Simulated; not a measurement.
## A series in volume scale on HgTe

All results are calculated. Periodic Kohn-Sham DFT of a crystal at fixed atoms, scaled to volume_scale times the given cell; pressure positive in compression, energy less spherical unpolarised free atoms, largest_vzz the field gradient of largest size among the nuclei.

The cell before it is scaled or strained (space group Fm-3m, No. 225):
```
cell vectors (Å)
   0.0000     2.9215     2.9215
   2.9215     0.0000     2.9215
   2.9215     2.9215     0.0000
atoms (fractions of the cell vectors)
Hg  0.00000  0.00000  0.00000
Te  0.50000  0.50000  0.50000
```

Settings of every row: method all-electron LAPW; functional PBE; relativity scalar; k mesh 12x12x12; filling fermi-dirac; smearing width 0.08 eV; basis error target 1 meV/atom; nucleus gaussian.

Atom start moment: 0 on all atoms.

Limits: no spin-orbit coupling on heavy atoms.

```
row  volume scale  V (Å³/atom)  energy less free atoms (eV/atom)  pressure (GPa)
  1          0.96       23.938                           -1.4876            14.8
  2          0.98       24.437                                 ?               ?
  3             1       24.935                           -1.5657          10.453
  4          1.02       25.434                           -1.5953           8.614
  5          1.04       25.933                           -1.6195           6.967
```

Question: what energy less free atoms and pressure should row 2 give?

Worked fit of energy less free atoms. Take u = (V_r/V)^(2/3) − 1 with V_r = 25.184 Å³ an atom, which is twice the finite (Eulerian) strain; such expansions in the strain, on which the Birch-Murnaghan equation of state is built, carry the rest volume and the bulk modulus. The shown rows have u = 0.03441, 0.00665, -0.00656, -0.01935. Least squares give energy less free atoms = −1.58121 + 2.2452 × u + 13.808 × u² eV/atom; a straight line predicts inner rows, each left out in turn, worse (root mean square 0.0061 against 8.8e-05 eV/atom). All shown rows lie on it to the printed digit. The withheld row has u = 0.02028, so the fit gives −1.58121 + 2.2452 × (0.02028) + 13.808 × (0.02028)² = -1.5300 eV/atom.

The calculation gave -1.53 eV/atom. The fit meets it to the printed digit.

Worked fit of pressure. Take u = (V_r/V)^(2/3) − 1 with V_r = 25.184 Å³ an atom, which is twice the finite (Eulerian) strain; such expansions in the strain, on which the Birch-Murnaghan equation of state is built, carry the rest volume and the bulk modulus. The shown rows have u = 0.03441, 0.00665, -0.00656, -0.01935. Least squares give pressure = 9.5088 + 139.401 × u + 417.42 × u² GPa; a straight line predicts inner rows, each left out in turn, worse (root mean square 0.18 against 0.0035 GPa). The rows lie off it by 0.000, -0.001, 0.002, -0.001. The withheld row has u = 0.02028, so the fit gives 9.5088 + 139.401 × (0.02028) + 417.42 × (0.02028)² = 12.508 GPa.

The calculation gave 12.507 GPa. The fit lies 0.001 GPa (0.013 % of the column's range) above it, one unit of the last digit.

Run times: 5 timed runs behind this (inputs of 2 atoms) took 25 to 49 s of wall time each (median 28 s), on one thread (processor not recorded). The program was a development build.
